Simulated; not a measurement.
**SiC with Cd replacing C: what each run costs**

SiC with Cd replacing C, cell charge -2. Cell: 54 atoms, space group F-43m, a = 9.245 Å, b = 9.245 Å, c = 9.245 Å, α = 60.00°, β = 60.00°, γ = 60.00°.

All runs are DFT with the program on 1 thread of Arm Neoverse V2 (aarch64; 8 cores open to the job, memory cap 3.0 GiB, no GPU), a shared host.

(1) Rank the runs by wall time, shortest first.
A. single point at relaxed positions, r2SCAN, 500 eV, 3×3×3 k-points, smearing 0.01 eV
B. single point, PBE, 420 eV, 3×3×3 k-points, smearing 0.01 eV
C. relaxation of the ions, PBE, 420 eV, 3×3×3 k-points, smearing 0.01 eV

Results:

(1) B (64 s, 1.1 GiB), A (2.1 min, 2.3 GiB), C (4.7 min, 1.1 GiB).
